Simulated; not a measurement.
Al3Cu: energy along a strain

Al3Cu, P4/mmm, a = 2.780 Å, c = 7.603 Å (as given, not relaxed at this level: 0.0 GPa, forces to 0.04 eV/Å). The structure is a Materials Project entry; whether it is the stable form wasn't checked. The program: PBEsol, PAW, 420 eV, Γ-centred 18×18×6 mesh on 4 atoms, Gaussian smearing 0.15 eV; no spin polarisation. Cell vectors (Å): 2.780 0.000 0.000; 0.000 2.780 0.000; 0.000 0.000 7.603. The cell is strained by x per cent times the pattern (0 0 0 0 1 0) in the order xx yy zz yz xz xy (engineering shears), with fractional coordinates held. y is the free energy over the start, V0 = 14.686 Å³/atom. Symmetry makes y even in x.

```tsv
x (%)	y (meV/atom)
-6.00	9.05
-3.00	2.22
0.00	0.00
0.75	0.14
1.50	?
2.25	1.23
3.75	3.51
4.50	5.09
5.25	6.95
```

Fit y = c2 x² + c4 x⁴ to the other rows, get the stiffness along the pattern, and predict the missing energy.

Least squares on the rows shown. y = 0.2486 x² + 9.211×10⁻⁵ x⁴. The clamped-ion stiffness p·C·p = 2 × 2.486 eV × 160.2 / 14.686 Å³ = 54 GPa, which is C55 in these axes (second derivative at the start, which stands under stress). At x = 1.50 the fit asked for gives 0.56 meV/atom. The run gave 0.54 meV/atom, so the fit is 0.02 meV/atom too high, within the rms miss on the fitted rows (0.02 meV/atom).

The energy rises almost quadratically in both shear directions, so the cell resists this distortion and stays close to linear elasticity over the whole range. The shear tilts the c axis and barely changes the volume, so the volume-dependent electron-gas energy contributes little. The resistance comes mainly from the ionic electrostatic energy and from the directional part of the bonding, probably including Al sp–Cu d hybridisation, as neighbouring contacts are stretched and shortened.

The 54 GPa is best read as an upper bound on the relaxed modulus: tetragonal symmetry allows atoms off the mirror plane normal to c to shift sideways under this shear, and such shifts can only lower the energy of a stable crystal. The withheld point supports the harmonic coefficient but hardly tests the quartic one, whose contribution there is far below the fit error; the slight stiffening rests on the largest strains. Positive curvature along this one path doesn't establish mechanical stability against other strains or against phonons.

Timing: 9 of the runs behind this (PBEsol single point; inputs of 4 atoms) took 36 to 90 s of wall time each (median 63 s), on 1 to 2 threads of AMD EPYC (Zen 3) or Arm Neoverse N1. Launch command of the longest: `dft run input.yaml --threads 1 --pin off --max-ram 2560MiB --backend cpu --events-out ev --progress --plain --runs-dir out`. The hosts were shared with other jobs. The program was a development build.
